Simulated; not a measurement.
Crystal: MgAl2C2.

```xyz
5
Lattice="3.3770 0.0000 0.0000 -1.6885 2.9246 0.0000 0.0000 0.0000 5.8170" Properties=species:S:1:pos:R:3 pbc="T T T"
Al    1.6885    0.9749    3.6222
Al    0.0000    1.9497    2.1948
Mg    0.0000    0.0000    0.0000
C     1.6885    0.9749    1.5438
C     0.0000    1.9497    4.2732
```

Base run:

| Item | Value |
| --- | --- |
| Program | unnamed code |
| Functional | BLYP |
| Potentials or basis | built-in PAW |
| Cutoff | 420 eV |
| Density cutoff | 1680 eV |
| k mesh | 7 × 7 × 4 |
| Occupations | fermi-dirac, width 0.05 eV |
| Spin | no spin polarisation |

Its results: band gap on the k mesh 1.95 eV, indirect (least direct gap 2.84 eV); pressure 5.1 GPa; largest force 3.125 eV/Å.

Question: The run is repeated on the same cell with these changes: functional from BLYP to LDA. What comes out?

Answer: Band gap on the k mesh 1.64 eV, indirect (least direct gap 2.55 eV); pressure -3.6 GPa; largest force 2.994 eV/Å.

LDA binds more tightly than BLYP, so the same cell stands under less pressure.

Caveats: the PAW data sets come from PBE, with cores solved anew for the run's functional, which leaves a small shift of forces and pressure; the potentials were made for another functional, which shifts forces and pressure (some runs); the k mesh misses the band edges, so the gap on the mesh is wider than the one along the path (some runs); forces of over 1 eV/Å show positions far from the minimum, so gaps and moduli don't describe the material at rest (some runs).

Not every run made on this cell is shown here.

Wall times with 5 atoms in the input: BLYP band structure, 3 s; LDA band structure, 3.9 s. They ran on 2 threads of Arm Neoverse V1. Launch command: `dft run input.yaml --threads 2 --pin off --max-ram 5632MiB --backend cpu --events-out ev --progress --plain --runs-dir out`. Each time covers all that its run computed. The hosts were shared, and the program was a development build.
